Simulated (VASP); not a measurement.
Here is a VASP 6.6.1 calculation.

The input INCAR:

```
PREC = Accurate
ENCUT = 520
EDIFF = 1E-7
ISMEAR = -1
SIGMA = 0.05
LREAL = F
LASPH = T
NELM = 80
ALGO = Normal
ISIF = 2
LWAVE = F
LCHARG = F
GGA = PE
NBANDS = 35
```

File KPOINTS:

```
regular mesh
0
Gamma
  9 9 3
```

Contents of POSCAR:

```
Hf2S
1.0
    3.3742737662      0.0000000000      0.0000000000
   -1.6871368831      2.9222068008      0.0000000000
    0.0000000000      0.0000000000     11.7174070300
Hf S
4 2
Direct
    0.3333333333      0.6666666667      0.1001883600
    0.6666666667      0.3333333333      0.6001883600
    0.3333333333      0.6666666667      0.3998116400
    0.6666666667      0.3333333333      0.8998116400
    0.0000000000      0.0000000000      0.2500000000
    0.0000000000      0.0000000000      0.7500000000
```

Potentials or basis: VASP PAW PBE potentials, release 64 (Hf_pv, S).

Command:

```sh
$ cat potpaw_PBE.64/Hf_pv/POTCAR potpaw_PBE.64/S/POTCAR > POTCAR
$ mpirun -np 1 vasp_std > vasp.out
```

What does it give for the band gap on the k mesh?

None (metal or under the smearing width).

Predict the largest force.

0.067 eV/Å.

What does it give for the pressure?

1.6 GPa.

Forces on the atoms (eV/Å):
```
Hf   0.000  0.000  0.067
Hf   0.000  0.000  0.067
Hf   0.000  0.000 -0.067
Hf   0.000  0.000 -0.067
S    0.000  0.000  0.000
S    0.000  0.000  0.000
```

Spin-orbit coupling is left out, which matters for the levels of Hf.

Timing: the PBE single point behind this (6 atoms in its input) took 1.7 min of wall time on one MPI rank of Intel Xeon 6975P-C (Granite Rapids). The host was shared with other jobs, which can slow a run.
